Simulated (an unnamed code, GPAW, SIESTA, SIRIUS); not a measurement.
# One calculation of TiSi, 4 ways

```xyz
2
Lattice="3.7989 0.0000 0.0000 0.0000 1.8067 2.1395 0.0000 -1.8067 2.1395" Properties=species:S:1:pos:R:3 pbc="T T T"
Ti    0.0000    0.0000    0.1919
Si    1.8995    0.0000    2.3819
```

The cell comes from a database or a generator and needn't be the stable form of this composition.

Alike in all runs: task single point; functional PBEsol; k mesh 7 × 10 × 10; occupations fermi-dirac, width 0.05 eV; no spin polarisation; no spin-orbit coupling. Pressure is positive in compression and, in plane waves, holds the error of the finite cutoff.

```
                                                                                      program and potentials  plane-wave cutoff (eV)         notes  pressure (GPa)
SIESTA, files PseudoDojo sr-pbesol-0.4.1-standard, DZP (energy shift 0.003 Ry; two zetas on semicore shells)                       -  atomic basis           -3.91
                                                             unnamed, all-electron LAPW, scalar-relativistic                       -             -           -4.48
                                                           GPAW, PAW data sets generated for this functional                     600             -           -4.30
                                              SIRIUS, PseudoDojo 0.4.1 PBEsol standard (scalar relativistic)                    1152             -           -4.51
```

Force on atom 1 (Ti), eV/Å:

```
                                                                                      program and potentials      x      y      z
SIESTA, files PseudoDojo sr-pbesol-0.4.1-standard, DZP (energy shift 0.003 Ry; two zetas on semicore shells)  0.000  0.000  0.048
                                                             unnamed, all-electron LAPW, scalar-relativistic  0.000  0.000  0.042
                                                           GPAW, PAW data sets generated for this functional  0.000  0.000  0.043
                                              SIRIUS, PseudoDojo 0.4.1 PBEsol standard (scalar relativistic)  0.000  0.000  0.042
```

The pressure spans -4.51 (SIRIUS, PseudoDojo 0.4.1 PBEsol standard (scalar relativistic)) to -3.91 GPa (SIESTA, files PseudoDojo sr-pbesol-0.4.1-standard, DZP (energy shift 0.003 Ry; two zetas on semicore shells)), with all-electron results at -4.48. Rows in atomic bases carry the error of their basis and grid, which can be large.

The functional is the same throughout but for its coding, so the spread measures potentials, basis and numerics; runs on potential files found faulty are left out.

The negative pressure in every run means that the cell is stretched relative to its PBEsol equilibrium and would contract if released. This probably reflects a geometry relaxed with a functional that binds less tightly, such as PBE. The force on Ti vanishes along x and y by mirror symmetry. Along z it pushes Ti towards the midpoint between neighbouring Si atoms, where inversion symmetry would cancel it. The small polar offset is therefore not held in place by the bonding at this geometry, as expected for a metallic silicide in which mobile carriers screen dipoles.

SIRIUS lies almost on the all-electron pressure, while SIESTA, with potentials of the same family, gives -3.91 GPa, which points to the local-orbital basis or grid rather than the pseudopotentials. The layered, close-packed-like arrangement also lacks the covalent Si chains of the familiar orthorhombic TiSi, so the agreement between codes confirms the stress and force of this cell, not its place among the competing structures.

Wall-clock times with 2 atoms in the input: PBEsol single point in the unnamed code, 25 s, on one thread of Arm Neoverse V1 or Arm Neoverse V2. Time covers all that its run computed. The hosts were shared, and the unnamed code was a development build.
